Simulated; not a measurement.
Crystal: Cu3Sn.

```xyz
4
Lattice="0.0000 3.0830 3.0830 3.0830 0.0000 3.0830 3.0830 3.0830 0.0000" Properties=species:S:1:pos:R:3 pbc="T T T"
Sn    0.0000    0.0000    0.0000
Cu    1.5415    1.5415    1.5415
Cu    4.6245    4.6245    4.6245
Cu    3.0830    3.0830    3.0830
```

The cell comes from a database or a generator and needn't be the stable form of this composition.

Base run:

```yaml
Program: an electronic-structure code
Functional: PBEsol
Potentials_or_basis: built-in PAW
Cutoff: "420 eV (not typed: the program's choice for these potentials)"
k_mesh: 8 × 8 × 8
Occupations: fermi-dirac, width 0.05 eV
Spin: no spin polarisation
```

Its results: band gap on the k mesh none (metal or under the smearing width); pressure -6.1 GPa.

Question: After a change of settings the same cell gave: band gap on the k mesh none (metal or under the smearing width); pressure 0.2 GPa. Which change was it?
A. functional from PBEsol to PBE; occupations from fermi-dirac, width 0.05 eV to gaussian, width 0.1 eV
B. spin from no spin polarisation to spin-orbit coupling, no magnetisation; potential files from those of the base run to others of the same set
C. functional from PBEsol to RPBE; occupations from fermi-dirac, width 0.05 eV to gaussian, width 0.05 eV

Answer: A.

Caveats: spin-orbit coupling is left out, which moves the levels of the heavy elements (some runs); the PAW data sets come from PBE, with cores solved anew for the run's functional, which leaves a small shift of forces and pressure (some runs).

Wall time of the runs with 4 atoms in the input: RPBE single point, 2.8 s; PBE single point, 3.2 s; PBEsol band structure, 10 s; PBEsol band structure with spin-orbit coupling, 98 s. They ran on 2 threads of Arm Neoverse V1 or Arm Neoverse V2. Launch command: `dft run input.yaml --threads 2 --pin off --max-ram 5632MiB --backend cpu --events-out ev --progress --plain --runs-dir out`. This isn't a like-for-like benchmark. The hosts were shared with other jobs. The program was a development build.
